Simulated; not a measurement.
Relaxed bulk K₂Te:

```yaml
crystal:
  lattice:
    - [0.00000, 4.04546, 4.04546]
    - [4.04546, 0.00000, 4.04546]
    - [4.04546, 4.04546, 0.00000]
  atoms:
    - { symbol: K, position: [0.25000, 0.25000, 0.25000] }
    - { symbol: K, position: [0.75000, 0.75000, 0.75000] }
    - { symbol: Te, position: [0.00000, 0.00000, 0.00000] }
```

Miller indices refer to the conventional cell of Fm-3m (No. 225), a = 8.091 Å, b = 8.091 Å, c = 8.091 Å, α = 90.00°, β = 90.00°, γ = 90.00°. The bulk's gap is 2.16 eV.

The calculation used an electronic-structure code, DFT PBEsol, scalar-relativistic, plane waves, PAW. Cutoff 420 eV, Gaussian smearing of 0.05 eV, no spin polarisation. A dipole correction acts along the normal.

This cut of an insulator is polar or leaves open shells, so the slab is metallic here; real surfaces compensate by reconstruction or adsorbates. The slab's middle planes relax by over 3 % too, so it holds no bulk-like region.

A relaxed slab with low-index faces, about a nanometre thick, has these properties:

- Surface energy (mean of both faces): 0.81 J/m²
- Gap of the slab on the mesh: none (metal or semimetal)
- Work function: 5.96 eV (top), 2.55 eV (bottom)
- Dipole of the slab along +c, per cell: -0.62 e·Å

Question: Which low-index plane was cut, and which atoms end it?

Answer: The (100) plane, with Te in the top plane and K in the bottom one as cut, before relaxation. The planes from bottom to top: K2, Te, K2, Te, K2, Te.

Spin-orbit coupling is left out, which matters for the bands of heavy elements. In some of the runs charge leaks into the vacuum, so their work functions can be off.

Wall-clock times, where recorded: PBEsol cell relaxation (3 atoms), 5.2 s; PBEsol single point (2 runs, 3 to 9 atoms), 3.7 to 22 s each; PBEsol relaxation (9 atoms), 98 s. They ran on one thread of Intel Xeon 6975P-C (Granite Rapids). Launch command: `dft run input.yaml --threads 1 --pin off --max-ram 3072MiB --backend cpu --events-out ev --progress --plain --runs-dir out`. This isn't a like-for-like benchmark. The hosts were shared with other jobs. The program was a development build.
